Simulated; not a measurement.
# KSb4F13: the band gap up the ladder of functionals

One table from this session's results is given with a row withheld; the runs are named, their logs left out.

Code: an electronic-structure code. PAW datasets, plane waves. Calculated at 0 K for a non-magnetic cell.

### The system as given

The cell was relaxed beforehand with r2SCAN+rVV10.

The symmetry is I-4 (No. 82, tetragonal); a = 9.374 Å, c = 6.324 Å in the conventional setting, 15.43 Å³ an atom. Around K lie 8 F at 2.62–2.90 Å; around Sb lie 4 F at 1.96–2.47 Å; around F lie 1 Sb at 1.96 Å and 1 K at 2.90 Å; around F lie 1 Sb at 1.99 Å and 1 K at 2.62 Å; around F lie 4 Sb at 2.47 Å and 8 F at 2.65–2.70 Å.

The structure in full:

```cif
data_structure
_symmetry_space_group_name_H-M 'I-4'
_symmetry_Int_Tables_number 82
_cell_length_a 9.3737
_cell_length_b 9.3737
_cell_length_c 6.3238
_cell_angle_alpha 90.000
_cell_angle_beta 90.000
_cell_angle_gamma 90.000
_cell_volume 555.65
loop_
_atom_site_label
_atom_site_type_symbol
_atom_site_symmetry_multiplicity
_atom_site_Wyckoff_symbol
_atom_site_fract_x
_atom_site_fract_y
_atom_site_fract_z
_atom_site_occupancy
K1 K 2 b 0.00000 0.00000 0.50000 1
Sb1 Sb 8 g 0.02763 0.29771 0.00207 1
F1 F 8 g 0.72941 0.59723 0.27136 1
F2 F 8 g 0.35227 0.42739 0.66419 1
F3 F 2 c 0.00000 0.50000 0.25000 1
F4 F 8 g 0.08286 0.36556 0.59667 1
```

Set-up of the first run:

File input.yaml:

```yaml
crystal:
  lattice:
    - [-4.6868589776, 4.6868589776, 3.1619126384]
    - [4.6868589776, -4.6868589776, 3.1619126384]
    - [4.6868589776, 4.6868589776, -3.1619126384]
  atoms:
    - { symbol: K, position: [0.5, 0.5, 0.0] }
    - { symbol: Sb, position: [0.7002207655, 0.0255607235, 0.7299243525] }
    - { symbol: Sb, position: [0.029703587, 0.2997792345, 0.325339958] }
    - { symbol: Sb, position: [0.9744392765, 0.7043636289, 0.674660042] }
    - { symbol: Sb, position: [0.2956363711, 0.970296413, 0.2700756475] }
    - { symbol: F, position: [0.1314128464, 0.4580547212, 0.1321847613] }
    - { symbol: F, position: [0.0007719149, 0.8685871536, 0.3266418748] }
    - { symbol: F, position: [0.5419452788, 0.6741300401, 0.6733581252] }
    - { symbol: F, position: [0.3258699599, 0.9992280851, 0.8678152387] }
    - { symbol: F, position: [0.9084199508, 0.6880852013, 0.9248787892] }
    - { symbol: F, position: [0.25, 0.75, 0.5] }
    - { symbol: F, position: [0.0377751169, 0.4861960006, 0.7173081309] }
    - { symbol: F, position: [0.679533014, 0.9622248831, 0.4484208837] }
    - { symbol: F, position: [0.5138039994, 0.2311121303, 0.5515791163] }
    - { symbol: F, position: [0.7688878697, 0.320466986, 0.2826918691] }
    - { symbol: F, position: [0.7632064121, 0.9835411615, 0.0751212108] }
    - { symbol: F, position: [0.3119147987, 0.2367935879, 0.2203347495] }
    - { symbol: F, position: [0.0164588385, 0.0915800492, 0.7796652505] }
kpoints:
  mp_grid: { grid: [6, 6, 6] }
  band_path:
    path:
      - [[0.0, 0.0, 0.0], [-0.5, 0.5, 1.442445315262e-17], [-0.5, 0.5, 0.5], [0.0, 0.0, 0.0], [-0.3637826302995, -0.3637826302995, 0.3637826302995]]
      - [[-0.6362173697005, 0.3637826302995, 0.6362173697005], [-0.5, 0.5, 0.5]]
      - [[-0.5, 0.5, 1.442445315262e-17], [-0.75, 0.25, 0.25], [-0.5, -3.314423389775e-17, 0.5], [0.0, 0.0, 0.0]]
    npoints: 10
hamiltonian:
  xc: pbe
scf:
  occupations: { method: fermi_dirac, width: 0.02 }
  n_extra_bands: 8
output:
  forces: true
  stress: true
  eigenvalues: true
```

Steps of the session up to this table: Band structure with PBE; r2SCAN at the same geometry; HSE06 at the same geometry; PBE+SOC; PBE0.

One table of the session follows, with a row left open; its other results are not shown here.

| level | gap (eV) |
| --- | --- |
| PBE | 4.78 |
| r2SCAN | 5.26 |
| HSE06 | 6.08 |
| PBE+SOC | 4.73 |
| PBE0 | ? |

Estimate the missing values for PBE0.

**Answer.** gap (eV): 6.83. In the column «gap (eV)» it is the highest.

Meshes: PBE 6×6×6, r2SCAN 6×6×6, HSE06 4×4×4, PBE+SOC 6×6×6, PBE0 4×4×4

PBE+SOC gives the least gap, 4.73 eV, and PBE0 the largest, 6.83 eV. PBE reaches 79 % of the HSE06 value, and r2SCAN 86 %. PBE0 lies 0.75 eV above HSE06, which differs from it by screening the long-range exchange.

Limits of these values: Warnings in the runs' records: stress scf threshold loose, stress exchange threshold loose.

Timing: 5 timed runs behind this (inputs of 18 atoms) needed 26 s to 2.9 min of wall time each (median 31 s), on one NVIDIA H100 GPU, with 4 threads of AMD EPYC 7R13 (Zen 3). Among them: r2SCAN single point, 26 s; PBE band structure, 31 s; PBE0 single point, 2.1 min; HSE06 single point, 2.9 min. The times give a sense of scale, and aren't a controlled comparison. The hosts were shared, so the times are rough. The program was a development build.
